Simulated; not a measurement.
# Molecular dynamics of Mg$_{7}$O$_{8}$, charge -2

Input file:

```yaml
accuracy: low
crystal:
  lattice:
    - [0.0, 4.24881, 4.24881]
    - [4.24881, 0.0, 4.24881]
    - [4.24881, 4.24881, 0.0]
  atoms:
    - { symbol: Mg, position: [0.00103406, 0.02097713, -0.00386735] }
    - { symbol: O, position: [0.29013698, 0.21469313, 0.22686489] }
    - { symbol: Mg, position: [-0.03093833, -0.04078367, 0.55788696] }
    - { symbol: O, position: [0.25837367, 0.27098299, 0.69661441] }
    - { symbol: Mg, position: [-0.00688376, 0.48936334, 0.02230182] }
    - { symbol: O, position: [0.2641938, 0.75372006, 0.23839726] }
    - { symbol: Mg, position: [0.01614601, 0.48880366, 0.44958848] }
    - { symbol: O, position: [0.22437443, 0.74262877, 0.78605027] }
    - { symbol: O, position: [0.74285057, 0.25248127, 0.28420549] }
    - { symbol: Mg, position: [0.49468026, 0.01589509, 0.45560174] }
    - { symbol: O, position: [0.75212666, 0.26518226, 0.74500897] }
    - { symbol: Mg, position: [0.51134376, 0.54252258, 0.00224929] }
    - { symbol: O, position: [0.75656569, 0.72979566, 0.2762583] }
    - { symbol: Mg, position: [0.48850487, 0.50356708, 0.51435825] }
    - { symbol: O, position: [0.75104816, 0.7396083, 0.74945766] }
total_charge: -2
basis:
  ecutwfc: 420.0
kpoints:
  mp_grid: { grid: [2, 2, 2] }
hamiltonian:
  xc: pbesol
scf:
  occupations: { method: fermi_dirac, width: 0.05 }
  lower_state_search: "off"
md:
  timestep: 1
  n_steps: 390
  ensemble: nve
  temperature: 1920.0
  initial_velocities: maxwell_boltzmann
  seed: 286222
```

Launched with:

```bash
$ dft run input.yaml --threads 1 --pin off --max-ram 3072MiB --backend cpu --events-out ev --progress --plain --runs-dir out
```

It goes on from the last frame of an earlier run, with new velocities.

Output, in part (step lines):

```
md step     0: t =     0.00 fs  T =  1920.0 K  F+E_penalty+E_count = -17870.70118357 eV  E_kin = 3.474509 eV  conserved = -17867.22667480 eV  (12 SCF iters)
md step     1: t =     1.00 fs  T =  1948.2 K  F+E_penalty+E_count = -17870.75223316 eV  E_kin = 3.525485 eV  conserved = -17867.22674828 eV  (8 SCF iters)
md step     2: t =     2.00 fs  T =  1966.4 K  F+E_penalty+E_count = -17870.78519358 eV  E_kin = 3.558392 eV  conserved = -17867.22680134 eV  (8 SCF iters)
md step     3: t =     3.00 fs  T =  1974.0 K  F+E_penalty+E_count = -17870.79899892 eV  E_kin = 3.572160 eV  conserved = -17867.22683907 eV  (8 SCF iters)
md step     4: t =     4.00 fs  T =  1970.6 K  F+E_penalty+E_count = -17870.79295441 eV  E_kin = 3.566091 eV  conserved = -17867.22686359 eV  (8 SCF iters)
md step     5: t =     5.00 fs  T =  1956.1 K  F+E_penalty+E_count = -17870.76671399 eV  E_kin = 3.539841 eV  conserved = -17867.22687275 eV  (4 SCF iters)
md step     6: t =     6.00 fs  T =  1930.5 K  F+E_penalty+E_count = -17870.72032240 eV  E_kin = 3.493464 eV  conserved = -17867.22685888 eV  (3 SCF iters)
md step     7: t =     7.00 fs  T =  1894.0 K  F+E_penalty+E_count = -17870.65433081 eV  E_kin = 3.427522 eV  conserved = -17867.22680877 eV  (3 SCF iters)
[... lines left out ...]
md step   389: t =   389.00 fs  T =  1352.4 K  F+E_penalty+E_count = -17869.67131058 eV  E_kin = 2.447350 eV  conserved = -17867.22396020 eV  (3 SCF iters)
md step   390: t =   390.00 fs  T =  1409.0 K  F+E_penalty+E_count = -17869.77430765 eV  E_kin = 2.549783 eV  conserved = -17867.22452434 eV  (7 SCF iters)
```

The steps, from the saved trajectory:

```csv
time (fs),T (K),potential energy less start (eV),conserved less start (meV/atom)
0.0,1920,0.000,0.00
13.0,1525,0.717,0.09
26.0,1591,0.596,0.07
39.0,1831,0.163,0.05
52.0,1401,0.940,0.10
65.0,1700,0.397,0.01
78.0,1491,0.778,0.06
91.0,1383,0.973,0.06
104.0,1609,0.563,0.06
117.0,1854,0.121,0.03
130.0,1603,0.576,0.12
143.0,1683,0.429,-0.02
156.0,1186,1.330,0.14
169.0,1778,0.257,-0.01
182.0,1838,0.149,0.05
195.0,1309,1.108,0.15
208.0,1659,0.472,-0.02
221.0,1464,0.827,0.12
234.0,1835,0.153,-0.03
247.0,1374,0.990,0.13
260.0,1678,0.439,0.08
273.0,2099,-0.325,-0.10
286.0,947,1.764,0.20
299.0,1872,0.086,-0.04
312.0,1815,0.191,0.05
325.0,1169,1.360,0.11
338.0,1392,0.957,0.14
351.0,1738,0.331,0.08
364.0,1828,0.166,0.01
377.0,1709,0.382,-0.01
390.0,1409,0.927,0.14
```

All steps were run. The conserved energy stayed within 0.21 meV per atom of its start (net change 0.14 meV per atom), so the integration is sound. A run of 0.39 ps of so small a system gives no equilibrium averages. Limits of this set-up: coarse k mesh, low accuracy level, charged cell in a uniform background, uncorrected.

Mean squared displacements from the first frame to the last, about the centre of mass: Mg 0.13 Å², O 0.06 Å².

Last frame:

```xyz
15
Lattice="0.0000 4.2488 4.2488 4.2488 0.0000 4.2488 4.2488 4.2488 0.0000" Properties=species:S:1:pos:R:3
Mg 0.155 -0.142 -0.365
O 2.022 2.161 2.348
Mg 2.067 2.117 0.116
O 4.236 4.139 2.363
Mg 1.943 -0.094 2.116
O 4.295 2.137 4.256
Mg 4.254 2.130 2.031
O 6.539 4.340 3.984
O 2.034 4.122 4.292
Mg 2.271 4.255 2.308
O 4.214 6.701 4.322
Mg 2.085 2.058 4.218
O 4.103 4.489 6.148
Mg 4.314 4.332 4.335
O 6.407 6.228 6.450
```

Time of the run: 11 min on 1 CPU thread of a shared host.
